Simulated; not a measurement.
Computed with DFT PBEsol, scalar-relativistic, plane waves, PAW.

Structure of SbPt:

```
CELL_PARAMETERS angstrom
4.17078 0.00000 0.00000
-2.08539 3.61200 0.00000
0.00000 0.00000 5.46849
ATOMIC_POSITIONS crystal
Sb 0.33333 0.66667 0.25000
Sb 0.66667 0.33333 0.75000
Pt 0.00000 0.00000 0.00000
Pt 0.00000 0.00000 0.50000
```

Cutoff 420 eV; k points 12×12×8 on the computed 4-atom cell (Γ-centred); Gaussian smearing, width 0.10 eV; no spin polarisation.

Levels along Γ–M–K–Γ–A–L–H–A | L–M | H–K, in eV from the Fermi level, sorted by energy at each point. Points in fractions of the primitive reciprocal vectors: Γ (0.000 0.000 0.000), M (0.500 0.000 0.000), K (0.333 0.333 0.000), A (0.000 0.000 0.500), L (0.500 0.000 0.500), H (0.333 0.333 0.500).
```
point k (1/Å, with 2π) band 29  band 30  band 31  band 32  band 33  band 34  band 35
    Γ             0.000    -2.07    -2.07    -0.11    -0.11     0.82     2.33     2.34
    -             0.124    -2.08    -2.07    -0.57    -0.21     0.78     2.12     2.41
    -             0.248    -2.10    -2.07    -1.47    -0.51     0.64     1.69     2.54
    -             0.373    -2.32    -2.14    -2.06    -0.96     0.33     1.13     2.55
    -             0.497    -2.92    -2.17    -2.06    -1.52    -0.24     0.53     2.34
    -             0.621    -3.13    -2.20    -2.09    -2.06    -1.05    -0.05     2.12
    -             0.746    -3.06    -2.62    -2.22    -2.05    -1.96    -0.51     2.00
    M             0.870    -3.04    -2.93    -2.66    -2.22    -2.05    -0.69     1.97
    -             0.942    -2.91    -2.79    -2.66    -2.22    -2.05    -0.60     1.92
    -             1.013    -2.90    -2.67    -2.46    -2.21    -2.06    -0.39     1.75
    -             1.085    -2.87    -2.69    -2.20    -2.13    -2.07    -0.11     1.44
    -             1.157    -2.71    -2.64    -2.19    -2.09    -1.75     0.15     0.98
    -             1.228    -2.73    -2.42    -2.18    -2.11    -1.36     0.38     0.46
    -             1.300    -2.75    -2.25    -2.16    -2.13    -0.96    -0.07     0.56
    K             1.372    -2.76    -2.19    -2.14    -2.14    -0.54    -0.54     0.70
    -             1.515    -2.76    -2.39    -2.17    -2.11    -1.10     0.32     0.78
    -             1.659    -2.89    -2.31    -2.18    -2.09    -0.93     1.18     1.19
    -             1.802    -3.09    -2.17    -2.08    -1.84    -0.36     1.57     1.61
    -             1.946    -2.75    -2.15    -2.07    -1.25     0.20     1.78     2.10
    -             2.089    -2.11    -2.07    -1.77    -0.66     0.57     1.86     2.57
    -             2.233    -2.08    -2.07    -0.69    -0.25     0.77     2.09     2.43
    Γ             2.376    -2.07    -2.07    -0.11    -0.11     0.82     2.33     2.34
    -             2.458    -2.15    -2.15     0.00     0.00     0.64     2.08     2.48
    -             2.540    -2.35    -2.35     0.21     0.28     0.28     1.55     2.83
    -             2.622    -2.60    -2.60    -0.29     0.66     0.66     0.94     3.24
    -             2.704    -2.86    -2.86    -0.79     0.32     1.08     1.08     3.15
    -             2.787    -3.12    -3.12    -1.18    -0.29     1.51     1.51     2.93
    -             2.869    -3.36    -3.36    -1.34    -0.82     1.93     1.93     2.65
    A             2.951    -3.58    -3.58    -1.21    -1.21     2.31     2.31     2.31
    -             3.075    -3.57    -3.57    -1.09    -1.09     1.93     1.93     2.18
    -             3.199    -3.54    -3.54    -0.82    -0.82     1.13     1.13     1.86
    -             3.324    -3.48    -3.48    -0.82    -0.82     0.62     0.62     1.45
    -             3.448    -3.39    -3.39    -1.44    -1.44     0.84     0.84     1.04
    -             3.572    -3.29    -3.29    -2.16    -2.16     0.69     0.69     1.25
    -             3.696    -3.20    -3.20    -2.73    -2.73     0.44     0.44     1.56
    L             3.821    -3.17    -3.17    -3.03    -3.03     0.35     0.35     1.67
    -             3.892    -3.17    -3.17    -2.99    -2.99     0.13     0.13     1.93
    -             3.964    -3.20    -3.20    -2.88    -2.88    -0.29    -0.29     2.48
    -             4.036    -3.24    -3.24    -2.73    -2.73    -0.71    -0.71     3.07
    -             4.107    -3.29    -3.29    -2.57    -2.57    -1.09    -1.09     3.60
    -             4.179    -3.34    -3.34    -2.39    -2.39    -1.40    -1.40     3.96
    -             4.251    -3.39    -3.39    -2.23    -2.23    -1.63    -1.63     4.16
    H             4.323    -3.40    -3.40    -2.15    -2.15    -1.74    -1.74     4.23
    -             4.466    -3.30    -3.30    -2.33    -2.33    -1.46    -1.46     3.88
    -             4.610    -3.17    -3.17    -2.27    -2.27    -1.04    -1.04     3.08
    -             4.753    -3.29    -3.29    -1.60    -1.60    -0.61    -0.61     2.27
    -             4.896    -3.44    -3.44    -0.78    -0.78    -0.16    -0.16     1.76
    -             5.040    -3.53    -3.53    -0.73    -0.73     0.78     0.78     1.81
    -             5.184    -3.57    -3.57    -1.05    -1.05     1.81     1.81     2.14
    A             5.327    -3.58    -3.58    -1.21    -1.21     2.31     2.31     2.31
    L             5.327    -3.17    -3.17    -3.03    -3.03     0.35     0.35     1.67
    -             5.409    -3.18    -3.16    -3.09    -2.88    -0.12     0.86     1.28
    -             5.491    -3.27    -3.01    -2.96    -2.71    -0.57     0.86     1.41
    -             5.573    -3.33    -2.94    -2.77    -2.52    -0.98     0.43     1.98
    -             5.655    -3.33    -2.88    -2.64    -2.37    -1.36     0.02     2.14
    -             5.737    -3.26    -2.85    -2.60    -2.27    -1.69    -0.34     2.01
    -             5.819    -3.18    -2.87    -2.63    -2.23    -1.95    -0.59     1.97
    M             5.902    -3.04    -2.93    -2.66    -2.22    -2.05    -0.69     1.97
    H             5.902    -3.40    -3.40    -2.15    -2.15    -1.74    -1.74     4.23
    -             5.984    -3.38    -3.34    -2.17    -2.17    -1.69    -1.69     3.92
    -             6.066    -3.33    -3.04    -2.21    -2.21    -1.57    -1.57     3.30
    -             6.148    -3.27    -2.75    -2.23    -2.23    -1.40    -1.40     2.62
    -             6.230    -3.23    -2.50    -2.22    -2.22    -1.18    -1.18     1.96
    -             6.312    -3.21    -2.31    -2.19    -2.19    -0.93    -0.93     1.37
    -             6.394    -2.89    -2.21    -2.16    -2.16    -0.67    -0.67     0.90
    K             6.476    -2.76    -2.19    -2.14    -2.14    -0.54    -0.54     0.70
```

Spin-orbit coupling is left out, which matters for the bands of heavy elements.

Cost: 1 run of about 1.6 core-minutes, on Arm Neoverse V1 (shared hosts).